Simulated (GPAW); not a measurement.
# MoS2 in GPAW: notebook, part 2 of 2

GPAW 26.7.0.

**5. Relaxation of cell and atoms, PBEsol+D3(BJ)+ATM**

Contents of run.py:

```python
from ase import Atoms
from ase.calculators.mixing import SumCalculator
from ase.filters import FrechetCellFilter
from ase.io import write
from ase.optimize import BFGS
from dftd3.ase import DFTD3
from gpaw import GPAW, PW, setup_paths

setup_paths.insert(0, '.')

atoms = Atoms(['Mo', 'S', 'S'],
              cell=[[3.1841260822, 0.0, 0.0],
                    [-1.5920630411, 2.757534076, 0.0],
                    [0.0, 0.0, 17.33459995]],
              scaled_positions=[[0.0, 0.0, 0.0],
                                [0.3333333333, 0.6666666667, 0.91050702],
                                [0.3333333333, 0.6666666667, 0.08949298]],
              pbc=True)

calc = GPAW(mode=PW(600),
            xc='PBEsol',
            kpts={'size': (7, 7, 2), 'gamma': True},
            occupations={'name': 'fermi-dirac', 'width': 0.05},
            nbands=25,
            convergence={'density': 1e-05, 'forces': 0.0001},
            maxiter=150,
            txt='gpaw.txt')
atoms.calc = SumCalculator([calc, DFTD3(damping='d3bj', params_tweaks=dict(method='pbesol', atm=True))])
opt = BFGS(FrechetCellFilter(atoms), trajectory='relax.traj', logfile='-')
done = opt.run(fmax=0.02, steps=60)
calc.write('gs.gpw')
write('result.traj', atoms)
print('Converged:', done)
print('Cell:', atoms.cell.cellpar().round(4))
print('Volume:', round(atoms.get_volume(), 4))
print(atoms.get_scaled_positions().round(5))
```

Potentials or basis: PAW data sets generated in the run's folder for this functional, pw.

On the command line:

```sh
$ gpaw-setup -f PBEsol Mo S
$ OMP_NUM_THREADS=1 python run.py
```

gpaw.txt:

```text
__  _  _
 | _ |_)|_||  |
 |__||  | ||/\| - 26.7.0

Input parameters:
  mode=PW(ecut=600.0),
  convergence={'density': 1e-05, 'forces': 0.0001},
  kpts=MonkhorstPack(size=(7, 7, 2), gamma=True),
  maxiter=150,
  nbands=25,
  occupations=Occupations(name='fermi-dirac', width=0.05),
  xc=XC(name='PBEsol')

Diagonalizing LCAO Hamiltonian
Converting LCAO to pw mode

         S

         S

       Mo

Atoms  # Å, Bohr magnetons
|   | symbol |         x |        y |         z |    initial magnetic moments |
|---|--------|-----------|----------|-----------|-----------------------------|
| 0 |     Mo |  0.000000 | 0.000000 |  0.000000 | ( 0.0000,  0.0000,  0.0000) |
| 1 |      S | -0.000000 | 1.838356 | 15.783275 | ( 0.0000,  0.0000,  0.0000) |
| 2 |      S | -0.000000 | 1.838356 |  1.551325 | ( 0.0000,  0.0000,  0.0000) |
[... 975 lines left out ...]
| -0.004133 | -0.000000 |  0.000000 |
| -0.000000 | -0.004133 | -0.000000 |
|  0.000000 | -0.000000 | -0.006451 |

Forces  # eV/Ang
|       x |       y |        z |
|---------|---------|----------|
| 0.00000 | 0.00000 | -0.00000 |  # Mo   0
| 0.00000 | 0.00000 | -0.31720 |  # S    1
| 0.00000 | 0.00000 |  0.31720 |  # S    2

Interpolating wave functions to new cell
[... 171 lines left out ...]
SCF iterations
|iter     | |      energy | eigst |  dens |force |
|---------|-|-------------|-------|-------|------|
|iter:   1| |  -23.898647 | -0.94 |       |      |
|iter:   2| |  -23.796009 | -2.79 | -1.48 |      |
|iter:   3| |  -23.697116 | -2.34 | -1.63 |      |
|iter:   4| |  -23.690454 | -3.43 | -2.11 |      |
|iter:   5| |  -23.688078c| -3.48 | -2.37 |      |
|iter:   6| |  -23.688003c| -4.99 | -2.89 |      |
|iter:   7| |  -23.688005c| -5.85 | -3.31 |      |
|iter:   8| |  -23.688006c| -6.56 | -3.81 |      |
|iter:   9| |  -23.688006c| -7.58c| -4.71 |      |
|iter:  10| |  -23.688006c| -8.21c| -5.39c|      |
|iter:  11| |  -23.688006c| -8.50c| -5.95c|-3.94 |
|iter:  12| |  -23.688006c| -8.79c| -6.79c|-4.90c|

Converged in 12 steps
Energy contributions relative to reference atoms: (reference = -131755.109894)

Energy contributions:
  Kinetic:           1.194153
  Coulomb:          -6.739155
  Zero:             -0.121831
  External:          0.000000
  Xc:              -18.021173
  Entropy:          -0.000000
  Spinorbit:         0.000000
  ----------------------------
  Free energy:     -23.688006
  Extrapolated:    -23.688006
[... 290 lines left out ...]
Forces  # eV/Ang
|        x |        y |        z |
|----------|----------|----------|
|  0.00000 | -0.00000 | -0.00000 |  # Mo   0
| -0.00000 |  0.00000 | -0.06756 |  # S    1
| -0.00000 |  0.00000 |  0.06756 |  # S    2

# Writing to gs.gpw (mode='')
```

Wall time 3.1 min (1 thread of Arm Neoverse V2, shared host); peak memory 0.28 GiB.

Results:

| Quantity | Value |
| --- | --- |
| Free energy | -24.4252 eV |
| Relaxed volume | 48.70 Å³/atom |
| Relaxed cell | a = 3.116 Å, b = 3.116 Å, c = 17.372 Å, α = 90.00°, β = 90.00°, γ = 120.00° |
| Space group after relaxing (to 0.05 Å) | P-6m2 (No. 187) |
| Energy gained by relaxing | 14.4 meV/atom |
| Ionic steps | 6 |
| Largest force after relaxing | 0.007 eV/Å |
| Band gap on the k mesh | 2.16 eV, indirect (least direct gap 2.34 eV) |
| Dispersion energy per atom | -0.246 eV |

Forces in eV/Å, atoms in the order of the input:
```
Mo   0.000  0.000  0.000
S    0.000  0.000 -0.007
S    0.000  0.000  0.007
```

Step by step:
| step | energy change (eV) | largest force (eV/Å) | pressure (GPa) | volume (Å³) |
| --- | --- | --- | --- | --- |
| 1 | 0.0000 | 0.2072 | -1.76 | 152.20 |
| 2 | -0.0143 | 0.0502 | -1.27 | 151.00 |
| 3 | -0.0345 | 0.3042 | 0.09 | 147.48 |
| 4 | -0.0384 | 0.2573 | 0.18 | 146.88 |
| 5 | -0.0432 | 0.0292 | 0.06 | 146.02 |
| 6 | -0.0432 | 0.0068 | 0.00 | 146.10 |

Final structure:
```cif
data_structure
_symmetry_space_group_name_H-M 'P 1'
_symmetry_Int_Tables_number 1
_cell_length_a 3.1163
_cell_length_b 3.1163
_cell_length_c 17.3718
_cell_angle_alpha 90.000
_cell_angle_beta 90.000
_cell_angle_gamma 120.000
_cell_volume 146.10
loop_
_atom_site_label
_atom_site_type_symbol
_atom_site_fract_x
_atom_site_fract_y
_atom_site_fract_z
_atom_site_occupancy
Mo1 Mo 0.00000 0.00000 0.00000 1
S1 S 0.33333 0.66667 0.91001 1
S2 S 0.33333 0.66667 0.08999 1
```

Caveat: the real-space grid changes only in steps as the cell moves.

**6. Relaxation of cell and atoms, PBEsol+D4**

run.py: that of step 5 with these lines changed.

```diff
@@ -5,3 +5,3 @@
 from ase.optimize import BFGS
-from dftd3.ase import DFTD3
+from dftd4.ase import DFTD4
 from gpaw import GPAW, PW, setup_paths
@@ -27,3 +27,3 @@
             txt='gpaw.txt')
-atoms.calc = SumCalculator([calc, DFTD3(damping='d3bj', params_tweaks=dict(method='pbesol', atm=True))])
+atoms.calc = SumCalculator([calc, DFTD4(method='pbesol')])
 opt = BFGS(FrechetCellFilter(atoms), trajectory='relax.traj', logfile='-')
```

Potentials or basis: PAW data sets generated in the run's folder for this functional, pw.

On the command line:

```sh
$ gpaw-setup -f PBEsol Mo S
$ OMP_NUM_THREADS=1 python run.py
```

It took 5.6 min on 1 thread of Arm Neoverse V2, shared host; peak memory 0.45 GiB.

The run converged. Its results:

```yaml
Free_energy: -24.2074 eV
Relaxed_volume: 48.90 Å³/atom
Relaxed_cell: a = 3.123 Å, b = 3.123 Å, c = 17.365 Å, α = 90.00°, β = 90.00°, γ = 120.00°
Space_group_after_relaxing_to_0.05_Å: P-6m2 (No. 187)
Energy_gained_by_relaxing: 11.5 meV/atom
Ionic_steps: 6
Largest_force_after_relaxing: 0.007 eV/Å
Band_gap_on_the_k_mesh: 2.14 eV, indirect (least direct gap 2.32 eV)
Dispersion_energy_per_atom: -0.172 eV
```

Forces in eV/Å, atoms in the order of the input:
```
Mo   0.000  0.000  0.000
S    0.000  0.000 -0.007
S    0.000  0.000  0.007
```

Step by step:
```
step  energy change (eV)  largest force (eV/Å)  pressure (GPa)  volume (Å³)
   1              0.0000                0.1955           -1.59       152.20
   2             -0.0116                0.0504           -1.15       151.11
   3             -0.0276                0.2687            0.06       148.00
   4             -0.0307                0.2305            0.15       147.44
   5             -0.0346                0.0304            0.06       146.62
   6             -0.0346                0.0069            0.00       146.70
```

Final structure:
```xyz
3
Lattice="3.1233 0.0000 0.0000 -1.5617 2.7049 0.0000 0.0000 0.0000 17.3649" Properties=species:S:1:pos:R:3 pbc="T T T"
Mo    0.0000    0.0000    0.0000
S     0.0000    1.8033   15.8035
S     0.0000    1.8033    1.5614
```

Levels at points of the mesh, in eV from the valence-band top:
```csv
k point,band 10,band 11,band 12,band 13,band 14,band 15,band 16,band 17
"(0.00, 0.00, 0.00)",-1.77,-1.28,-1.28,0.00,3.07,3.07,3.34,3.34
"(0.00, 0.00, 0.50)",-1.77,-1.28,-1.28,0.00,3.07,3.07,3.34,3.34
```

Caveat: the real-space grid changes only in steps as the cell moves.

**7. Overview**

```tsv
level	gap on the mesh (eV)	relaxed volume (Å³/atom)	largest force (eV/Å)
PBEsol	2.10	49.36	0.01
PBEsol+D3	2.13	48.99	0.01
PBEsol+D3(BJ)	2.16	48.67	0.01
PBEsol+D3(BJ)+ATM	2.16	48.70	0.01
PBEsol+D4	2.14	48.90	0.01
```

Alike in all rows: task relaxation of cell and atoms; potentials or basis PAW data sets generated in the run's folder for this functional, pw; no spin polarisation; cell relaxed; k mesh 7 × 7 × 2; cutoff (eV) 600; smearing fermi-dirac 0.05 eV.

Caveats: the real-space grid changes only in steps as the cell moves.

Total energies depend on the potentials used, so only differences within one code and one set of settings carry meaning.
